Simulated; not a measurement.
**How the vibrations of LiZn change with volume**

Method: DFT LDA, scalar-relativistic, plane waves, PAW. Cutoff 420 eV, 12×12×12 k-points (Γ-centred), Fermi-Dirac smearing of 0.15 eV. No spin polarisation. Phonons by linear response, acoustic sum rule imposed.

Equilibrium structure at this level:
```cif
data_structure
_symmetry_space_group_name_H-M 'Fd-3m:1'
_symmetry_Int_Tables_number 227
_cell_length_a 5.9418
_cell_length_b 5.9418
_cell_length_c 5.9418
_cell_angle_alpha 90.000
_cell_angle_beta 90.000
_cell_angle_gamma 90.000
_cell_volume 209.77
loop_
_atom_site_label
_atom_site_type_symbol
_atom_site_symmetry_multiplicity
_atom_site_Wyckoff_symbol
_atom_site_fract_x
_atom_site_fract_y
_atom_site_fract_z
_atom_site_occupancy
Li1 Li 8 a 0.50000 0.00000 0.50000 1
Zn1 Zn 8 b 0.00000 0.00000 0.50000 1
```

In a metal, frequencies depend on the k mesh and the smearing, soft modes most.

Cells at 0.98 and 1.02 times the equilibrium volume were relaxed in shape and atoms as far as symmetry leaves them free; γ = −d ln ν / d ln V, modes matched by rank.

**Question.** Give the optical frequencies at Γ (cm⁻¹) at the three volumes and the mode Grüneisen parameters.

**Answer.**
```
0.98 V    V  1.02 V     γ  degeneracy
   163  157     151  2.03           3
   305  295     286  1.57           3
   441  431     421  1.15           3
```

**Question.** What pressures hold the two strained cells, and what bulk modulus follows?

**Answer.** 1.16 GPa at 0.98 V and -1.04 GPa at 1.02 V, so B = −dP/d ln V ≈ 55 GPa.

Wall-clock times, where recorded: LDA single point (2 runs, 4 atoms), 3.2 to 3.3 s each; LDA cell relaxation (4 atoms), 14 s; LDA phonon run (3 runs), 41 to 43 s each. They ran on one thread of Arm Neoverse V2. Launch command: `dft run input.yaml --threads 1 --pin off --max-ram 3072MiB --backend cpu --events-out ev --progress --plain --runs-dir out`. This isn't a like-for-like benchmark. The hosts were shared with other jobs. The program was a development build.
